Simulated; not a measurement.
**HfS$_{2}$: all-electron results**

```
CELL_PARAMETERS angstrom
3.63966 0.00000 0.00000
-1.81983 3.15204 0.00000
0.00000 0.00000 6.05556
ATOMIC_POSITIONS crystal
Hf 0.00000 0.00000 0.00000
S 0.66667 0.33333 0.76395
S 0.33333 0.66667 0.23605
```

Atom numbers follow the list: Hf1, S2, S3.

The cell is the one relaxed in the Materials Project (mp-985829), not relaxed further here; entries there can be hypothetical.

Spin–orbit coupling is left out, though it moves levels of the heavy atoms by tenths of an eV or more.

Methods: DFT, r2SCAN, all-electron LAPW, scalar-relativistic; DFT, r2SCAN, PAW with the program's default frozen-core files, scalar-relativistic; DFT, r2SCAN, all-electron PAW with datasets made for the crystal, scalar-relativistic.

For LAPW: a Γ-centred 8×8×4 k mesh, Fermi–Dirac smearing of 0.02 eV, basis error target 1 meV/atom, no spin polarisation. PAW takes a cutoff of 500 eV at this cell (files made with PBE, cores remade for this functional). The crystal-made all-electron datasets (AE datasets) take a cutoff of 380 eV at this cell. The runs share mesh, smearing and spin set-up. Values come from LAPW unless marked.

No spin–orbit coupling: at heavy atoms the gradients can be off by tens of per cent for that reason.

- Bader charges (from the PAW run): Hf1 +2.25, S2 -1.13 e
- Largest force: 0.075 eV/Å on S2
- Löwdin charges (with 0.14 e of the cell spilling out of the atomic basis, so their sizes and signs hang on that basis): Hf1 0.86, S2 -0.36 e
- Smallest direct gap on the path: 2.32 eV
- Volume per atom: 23.16 Å³

(1) Pressure at this cell: what does the calculation give?

(2) Give the computed value. Band gap.

(3) Give the computed value. Field gradients Vzz (crystal-made datasets).

Results:

(1) 0.73 GPa.

(2) 1.50 eV, indirect from the line Γ–M (0.5, 0, 0) to L (0.5, 0, 0.5).

(3) Hf1 -1.07 (η = 0.00), S2 -0.55 (η = 0.00) in 10²¹ V/m².

Run times: 3 timed runs behind this (inputs of 3 atoms) took 39 to 61 s of wall time each, on one thread (processor not recorded). The program was a development build.
